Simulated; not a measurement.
Cell and atoms are relaxed with the symmetry kept. Start:

Space group I-42d (No. 122). a = 5.398 Å, b = 5.398 Å, c = 10.330 Å, α = 90.00°, β = 90.00°, γ = 90.00°
```json
{"atom": "Zn", "site": "4a", "symmetry": "-4..", "x": "0.0000", "y": "0.0000", "z": "0.0000"}
{"atom": "Cl", "site": "8d", "symmetry": ".2.", "x": "0.2500", "y": "0.2500", "z": "0.1250"}
```

Level of theory: DFT r2SCAN, scalar-relativistic, plane waves, PAW.

Plane waves to 500 eV, a k mesh through Γ of 6×6×6 on the computed 6-atom cell and Gaussian smearing (0.02 eV); no spin polarisation.

Problem. What does it relax to?

Solution. The volume goes up by 0.67 Å³/atom to 25.75 Å³/atom, and the energy falls by 6.4 meV/atom. Final structure:
```
Zn Cl
1.0
    -2.75344    2.75344    5.09514
     2.75344   -2.75344    5.09514
     2.75344    2.75344   -5.09514
Zn Cl
2 4
Direct
  0.00000 0.00000 0.00000
  0.75000 0.25000 0.50000
  0.37500 0.35909 0.48409
  0.64091 0.12500 0.01591
  0.87500 0.89091 0.51591
  0.10909 0.62500 0.98409
```

Time and hardware: the r2SCAN cell relaxation behind this (6 atoms in its input) took 3.5 min of wall time on one thread (processor not recorded). The program was a development build.
